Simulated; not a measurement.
Input and command of a calculation (plane waves; scalar-relativistic PAW potentials unless the input names others):

```yaml
crystal:
  lattice:
    - [0.0, 2.7255, 2.7255]
    - [2.7255, 0.0, 2.7255]
    - [2.7255, 2.7255, 0.0]
  atoms:
    - { symbol: Al, position: [0.0, 0.0, 0.0] }
    - { symbol: P, position: [0.746756986, 0.75, 0.75] }
basis:
  ecutwfc: 420
kpoints:
  mp_grid: { grid: [8, 8, 8] }
hamiltonian:
  xc: lda
scf:
  occupations: { method: tetrahedron }
output:
  forces: true
  eigenvalues: true
  stress: true
```

```bash
dft run input.yaml --threads 1 --pin off --max-ram 2560MiB --backend cpu --events-out ev --progress --plain --runs-dir out
```

Abridged log:
```
Warning: output.forces, output.stress, relax.cell or npt_langevin: where a Kohn–Sham band that disperses or a degenerate level is filled in part under the method tetrahedron, the forces or the stress that this run publishes need not agree with its energy (scf.occupations.method in the input reference, under Limitations); prefer a smearing scheme for the forces or the stress
Pseudopotentials: kind: paw
Pseudopotential: Al, paw, valence charge 3, recommended cutoff 420 eV (normal)
Pseudopotential: P, paw, valence charge 5, recommended cutoff 420 eV (normal)
Functional definition: SPW92
Crystal: 2 atoms, lattice volume = 40.492 Å³
Basis set: ecut = 420 eV, 749 PW (Γ)
Bands: 8, of which v1, the nominal top of the filled ones, is band 4 counted from 1 (3 counted from 0)
Symmetry: 2 space group operations
Space group: Cm (ITA 8), of the structure as read, at distance tolerance 3.4e-5 Å
k-points: 150 of 512 (time reversal used)
Initial density: superposition of atomic densities (neutral atoms: chi_scale 0, normalization atom), corrected by the library's trained network
Initial wavefunctions: pseudopotential atomic-orbital guess
Functional: x = slater, c = lda
SCF iter   1: F=—  HF=-1240.041920 eV  |F-HF|=—  |Δ(HF+E_count)|=         —  Δρ=4.31e-3  dr2=7.57e-3  ethr=1.77e-3  ⟨swp⟩=6.5  Hψ=11721  notcnv=0
SCF iter   2: F=—  HF=-1240.039779 eV  |F-HF|=—  |Δ(HF+E_count)|=   2.14e-3  Δρ=1.93e-3  dr2=9.15e-4  ethr=9.47e-5  ⟨swp⟩=2.5  Hψ=3302  notcnv=0
SCF iter   3: F=—  HF=-1240.039592 eV  |F-HF|=—  |Δ(HF+E_count)|=   1.87e-4  Δρ=4.93e-4  dr2=8.43e-5  ethr=1.14e-5  ⟨swp⟩=2.7  Hψ=2092  notcnv=0
SCF iter   4: F=—  HF=-1240.039580 eV  |F-HF|=—  |Δ(HF+E_count)|=   1.17e-5  Δρ=3.31e-5  dr2=3.74e-7  ethr=1.05e-6  ⟨swp⟩=3.0  Hψ=2297  notcnv=0
SCF iter   5: F=-1240.039580 eV  HF=-1240.039580 eV  |F-HF|=1.23e-8  |Δ(HF+E_count)|=   9.56e-8  Δρ=7.95e-6  dr2=2.17e-8  ethr=1.25e-9  ⟨swp⟩=5.0  Hψ=3998  notcnv=0
SCF 1 converged in 5 iterations: F = -1240.039580 eV  dr2 = 2.17e-8
SCF converged after 5 iterations
Stability not checked: this state was not tested for a lower state beside it, because cold or Methfessel-Paxton smearing, or corrected tetrahedra, fill the levels in a way that the test cannot read (fill_not_monotonic; see scf.lower_state_search)
Free energy (F): -1240.039580 eV
Harris-Foulkes:  -1240.039580 eV  (|F-HF|=1.23e-8)
Internal energy: -1240.039580 eV  (E = F + TS)
E sigma→0 (E₀):  -1240.039580 eV
Fermi energy:    4.948063 eV
--- Forces (eV/Å), atoms counted from 1 ---
  atom   1  Al     0.00241260    -0.08880384    -0.08880384
  atom   2  P     -0.00241178     0.08880685     0.08880685
--- Stress (GPa, compression-positive) ---
       -0.822896      -0.287479      -0.287479
       -0.287479      -0.827065       0.006506
       -0.287479       0.006506      -0.827065
  P = ⅓ Tr σ = -0.8257 GPa (-8.257 kbar)
```

Apart from outputs and empty bands, the input differs from a reference run on usual settings in scf.occupations.width: 0.05 → not typed; scf.occupations.method: "gaussian" → "tetrahedron". The reference, at the same geometry (not necessarily relaxed), gave pressure -0.83 GPa, largest force 0.126 eV/Å, gap on the mesh 1.40 eV. This run converged in 5 SCF iterations (reference: 6) with an energy at zero smearing within 0.01 meV/atom of the reference's, pressure -0.83 GPa, largest force 0.126 eV/Å, gap on the mesh 1.40 eV.

It took 6.3 s on 1 thread of AMD EPYC (Zen 3) (shared host), peak memory 0.36 GiB.